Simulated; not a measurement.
# Energy ranking of InSb structures

Level of theory: DFT PBE, scalar-relativistic, plane waves, PAW. Settings: cutoff 420 eV, Γ-centred meshes spaced at most about 0.3 Å⁻¹, and about 0.25 Å⁻¹ or finer for metals (2π included), Gaussian smearing. No spin polarisation.

The zero of energy is the elements' standard structures at the same level; no fitted shifts are applied.

Temperature and zero-point effects are left out. The comparison covers the computed candidates alone. The k mesh leaves some 4 meV/atom of noise in the energy of each metallic cell. Spin–orbit coupling, which can matter for Sb, is left out. The zero gap of F-43m, P6_3mc may come from the functional, which often closes small gaps.

Invented guesses and database cells were relaxed alike, and ends that match in structure were merged. ΔE counts from the first row. Coordination counts Sb atoms around In (those within 1.25 times the shortest such distance or 1.15 times the sum of covalent radii; a plus sign parts nearer from farther groups; the shortest distance is added where it is long for a bond; a slash parts the counts of unlike sites). The ends were matched against large subsets of the Crystallography Open Database and the Materials Project, so a missing match doesn't prove that a structure is unreported.

```
 #                                       reached from               type and space group  atoms  Å³/atom       coordination  ΔE (meV/atom)  gap on mesh (eV)                         in databases                                                checks
 1                         a cell as deposited in COD       zinc blende, F-43m (No. 216)      2     36.5               In 4              0              0.00                                  COD  no imaginary mode at Γ (other wave vectors untested)
 2                             a known structure type         wurtzite, P6_3mc (No. 186)      4     36.5               In 4             11              0.00     matches a Materials Project cell                                                     -
 3                           a Materials Project cell                      Cmcm (No. 63)     12     29.3           In 5+1/6            119              0.00                    Materials Project                                                     -
 4    a Materials Project cell (its symmetry changed)                      Immm (No. 71)      2     28.2               In 6            130              0.00  Materials Project, symmetry changed                                                     -
 5                         a cell as deposited in COD                      Pmmn (No. 59)      4     28.2               In 6            132              0.00                                  COD                                                     -
 6                           a Materials Project cell                      Cmcm (No. 63)      4     28.5             In 5+1            136              0.00                    Materials Project                                                     -
 7                           a Materials Project cell                      Pmmn (No. 59)      4     28.5             In 4+4            137              0.00                    Materials Project                                                     -
 8                           a Materials Project cell         rock salt, Fm-3m (No. 225)      2     29.1               In 6            146              0.00                    Materials Project                                                     -
 9                                    CrB type (Cmcm)                      Cmcm (No. 63)      4     29.4               In 5            172              0.00                             no match                                                     -
10  a cell as deposited in COD (its symmetry changed)                   P4/mmm (No. 123)      2     29.7               In 2            191              0.00                COD, symmetry changed                                                     -
11                                    WC type (P-6m2)  tungsten carbide, P-6m2 (No. 187)      2     30.2               In 6            203              0.00                             no match                                                     -
12                                        random cell      CuAu (L1_0), P4/mmm (No. 123)      2     28.3    In 8 from 3.5 Å            209              0.00                     loose match only                                                     -
13                      caesium chloride type (Pm-3m)  caesium chloride, Pm-3m (No. 221)      2     27.5               In 8            228              0.00     matches a Materials Project cell                                                     -
14                                 CoSn type (P6/mmm)             CoSn, P6/mmm (No. 191)      6     31.8               In 6            429              0.00                             no match                                                     -
15                                        random cell                   P4/mmm (No. 123)      6     48.6  In 4/8 from 4.4 Å            588              0.00                             no match                                                     -
```

The lowest: Space group F-43m (No. 216), cubic, a = 6.635 Å. In is surrounded by 4 Sb at 2.87 Å; Sb has 4 In at 2.87 Å. Its energy over the elements is −0.13 eV/atom. It is a structure that the Crystallography Open Database (COD) lists.

Space group F-43m (No. 216). a = 6.635 Å, b = 6.635 Å, c = 6.635 Å, α = 90.00°, β = 90.00°, γ = 90.00°
```json
{"atom": "In", "site": "4a", "symmetry": "-43m", "x": "0.0000", "y": "0.0000", "z": "0.0000"}
{"atom": "Sb", "site": "4c", "symmetry": "-43m", "x": "0.2500", "y": "0.2500", "z": "0.2500"}
```

The second: Space group P6_3mc (No. 186), hexagonal, a = 4.680 Å, c = 7.701 Å. Around In lie 4 Sb at 2.87–2.88 Å; Sb is surrounded by 4 In at 2.87–2.88 Å. Counting Sb atoms around In, the first and the second both have In 4. Shaken at random and relaxed again, row 1 came back. Cells without such a test can be saddle points. Some candidate types were left out of the draw beforehand, so a known form may be missing.
